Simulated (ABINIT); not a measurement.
TiP:

```
CELL_PARAMETERS angstrom
4.23391 0.00000 0.00000
-2.11696 3.66667 0.00000
0.00000 0.00000 4.87092
ATOMIC_POSITIONS crystal
Ti 0.33333 0.66667 0.25000
Ti 0.66667 0.33333 0.75000
P 0.66667 0.33333 0.25000
P 0.33333 0.66667 0.75000
```

The cell comes from a database or a generator and needn't be the stable form of this composition.

```yaml
Program: ABINIT 10.8.3 (patched build)
Task: single point
Functional: PBE
Potentials_or_basis: JTH PAW PBE v2.0
Cutoff: 544 eV
k_mesh: 7 × 7 × 6
Occupations: fermi-dirac, width 0.05 eV
Spin: no spin polarisation
```

On this cell: pressure 0.2 GPa; largest force under 0.003 eV/Å; band gap on the k mesh none (metal or under the smearing width).

The same run follows on a disturbed copy (atoms moved at random, drawn with an rms of 0.05 Å):

```xyz
4
Lattice="4.2339 0.0000 0.0000 -2.1170 3.6667 0.0000 0.0000 0.0000 4.8709" Properties=species:S:1:pos:R:3 pbc="T T T"
Ti    0.0050    2.4562    1.1439
Ti    2.1099    1.2188    3.6399
P     2.1202    1.2608    1.2327
P    -0.0397    2.4430    3.6649
```

What changes?

The energy (extrapolated to zero smearing) moves by +16.0 meV/atom; pressure 0.6 GPa; largest force 1.094 eV/Å; band gap on the k mesh none (metal or under the smearing width).

Forces on the atoms (eV/Å):
```
Ti  -0.086  0.157  1.079
Ti  -0.216  0.077  0.494
P   -0.036 -0.281 -0.545
P    0.339  0.048 -1.029
```

Stress tensor (GPa, compression positive):
```
 0.97  0.78  0.07
 0.78 -0.33 -0.09
 0.07 -0.09  1.06
```

Of two timed runs behind this (PBE single point; inputs of 4 atoms), the shorter took 56 s of wall time and the longer 4.8 min, on one thread of Arm Neoverse V2. Launch command: `abinit run.abi > log 2>&1`. The hosts were shared with other jobs, which can slow a run.
